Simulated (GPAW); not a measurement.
The system is Ti.

```
CELL_PARAMETERS angstrom
-1.64100 1.64100 1.64100
1.64100 -1.64100 1.64100
1.64100 1.64100 -1.64100
ATOMIC_POSITIONS crystal
Ti 0.00000 0.00000 0.00000
```

This isn't the form of Ti at room conditions, which is hcp.

- Program: GPAW 26.7.0
- Task: relaxation of cell and atoms
- Functional: PBEsol
- Potentials or basis: PAW data sets generated in the run's folder for this functional
- Cutoff: 600 eV
- Basis: pw
- k mesh: 11 × 11 × 11
- Occupations: fermi-dirac, width 0.05 eV
- Spin: no spin polarisation

At the start: pressure -7.2 GPa; volume 17.68 Å³/atom.

Question: How do energy, volume and symmetry change on relaxing?

Answer: Over 4 steps the energy falls by 23.5 meV/atom and the volume is 16.47 Å³/atom (-6.8 %); space group Im-3m (No. 229, to 0.05 Å).

Step by step:
| step | energy change (eV) | largest force (eV/Å) | pressure (GPa) | volume (Å³) |
| --- | --- | --- | --- | --- |
| 1 | 0.0000 | 0.0000 | -7.22 | 17.68 |
| 2 | -0.0184 | 0.0000 | -3.98 | 17.08 |
| 3 | -0.0233 | 0.0000 | 0.24 | 16.43 |
| 4 | -0.0235 | 0.0000 | -0.01 | 16.47 |

Final structure:
```xyz
1
Lattice="-1.6027 1.6027 1.6027 1.6027 -1.6027 1.6027 1.6027 1.6027 -1.6027" Properties=species:S:1:pos:R:3 pbc="T T T"
Ti    0.0000    0.0000    0.0000
```

Caveat: the real-space grid changes only in steps as the cell moves.

Cost: the PBEsol cell relaxation behind this needed 42 s (wall time) on one thread of Intel Xeon at 2.7 GHz. The host was shared with other jobs.
